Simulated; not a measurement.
Runs of the program on AlIr. Symmetry: Pm-3m, No. 221, cubic system. Conventional cell: a = 2.995 Å, b = 2.995 Å, c = 2.995 Å, α = 90.00°, β = 90.00°, γ = 90.00°. Ir (site symmetry m-3m) is surrounded by 8 Al at 2.59 Å. Al (site symmetry m-3m) is surrounded by 8 Ir at 2.59 Å. The cell comes from a database or a generator and needn't be the stable form of this composition.

```csv
task,level,cutoff (eV),pressure (GPa),V0 of scaled cells (Å³/atom),B0 (GPa)
equation of state,r2SCAN,-,-,13.40,(a)
band structure,r2SCAN,247,-0.4,-,-
band structure,PBEsol,247,-1.5,-,-
band structure,LDA,247,(b),-,-
equation of state,LDA,-,-,13.08,258
```

Alike in all rows: potentials or basis all-electron LAPW, scalar-relativistic; no spin polarisation; cell as given; k mesh 9 × 9 × 9; smearing fermi-dirac 0.05 eV; basis error allowed 0.001 eV/atom.

Estimate the missing entries.

(a) 250; (b) -6.4.

Run times: 5 timed runs behind this (inputs of 2 atoms) took 23 to 89 s of wall time each (median 29 s), on one thread of Arm Neoverse N1 or Intel Xeon at 2.7 GHz. The hosts were shared, so the times are rough. The program was a development build.
